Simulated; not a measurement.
## TiO2: the effect of functional

The system is TiO2.

```
Ti O
1.0
     4.81270    0.00000    0.00000
     0.00000    4.87188    0.00000
    -0.86289    0.00000    4.96659
Ti O
4 8
Direct
  0.27744 0.05281 0.21315
  0.72256 0.55281 0.28685
  0.72256 0.94719 0.78685
  0.27744 0.44719 0.71315
  0.06384 0.17697 0.85156
  0.93616 0.67697 0.64844
  0.93616 0.82303 0.14844
  0.06384 0.32303 0.35156
  0.44536 0.75763 0.46677
  0.55464 0.25763 0.03323
  0.55464 0.24237 0.53323
  0.44536 0.74237 0.96677
```

The cell comes from a database or a generator and needn't be the stable form of this composition.

Alike in all runs:

| Quantity | Value |
| --- | --- |
| Program | unnamed code |
| Task | band structure |
| Potentials or basis | all-electron LAPW, scalar-relativistic |
| Basis error allowed | 0.002 eV/atom |
| k mesh | 6 × 6 × 6 |
| Occupations | fermi-dirac, width 0.05 eV |
| Spin | no spin polarisation |

| functional | cutoff | gap on the mesh (eV) | pressure (GPa) | largest force (eV/Å) |
| --- | --- | --- | --- | --- |
| LDA | 408 eV (chosen from the basis error) | 2.21 | -10.4 | 0.17 |
| PBEsol | 409 eV (chosen from the basis error) | ? | ? | ? |
| r2SCAN | 408 eV (chosen from the basis error) | 2.66 | -1.6 | 0.12 |

**Question.** What does the run with functional PBEsol give?

**Answer.** gap on the mesh 2.26 eV; pressure -3.8 GPa; largest force 0.15 eV/Å.

Wall-clock times with 12 atoms in the input: PBEsol band structure, 35 s; r2SCAN band structure, 37 s; LDA band structure, 40 s. They ran on 8 threads of Intel Xeon 6975P-C (Granite Rapids). The times give a sense of scale, and aren't a controlled comparison. The hosts were shared with other jobs. The program was a development build.
